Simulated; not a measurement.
# LiPt: two-dimensional strain map

All numbers below come from DFT PBE, scalar-relativistic, plane waves, PAW. The runs took a 420 eV cutoff, a Γ-centred 21×21×12 mesh and Gaussian smearing (0.15 eV). Spin–orbit coupling is left out, which can shift energies with elements as heavy as these. No spin polarisation. Energies are free energies at this smearing, counted from the undisturbed cell; pressure is positive in compression.

The undisturbed cell (as given, not relaxed at this level; it stands at 3.6 GPa, and it needn't be the usual structure):

```
Li Pt
1.0
     2.72800    0.00000    0.00000
    -1.36400    2.36252    0.00000
     0.00000    0.00000    4.22600
Li Pt
1 1
Direct
  0.00000 0.00000 0.50000
  0.66667 0.33333 0.00000
```

The cell is strained by p along both x and y and by q along z, fractional coordinates fixed. Points are written (p, q).

Energy above the undisturbed cell in meV/atom (a dash: not computed):

```
 p \ q  -0.030  0.000  0.030
-0.030    81.4   63.7   60.7
 0.000     9.4    0.0    3.6
 0.030     7.2    4.8      –
```

Pressure in GPa:

| p \ q | -0.030 | 0.000 | 0.030 |
| --- | --- | --- | --- |
| -0.030 | 19.6 | 15.8 | 12.6 |
| 0.000 | 6.6 | 3.6 | 1.2 |
| 0.030 | -2.2 | -4.5 | – |

Time and hardware: 8 of the runs behind this (PBE single point; inputs of 2 atoms) took 12 to 18 s of wall time each (median 12 s), on one thread (processor not recorded). Launch command: `dft run input.yaml --threads 1 --pin off --max-ram 1228MiB --backend cpu --events-out ev --progress --plain --runs-dir out`. The program was a development build.
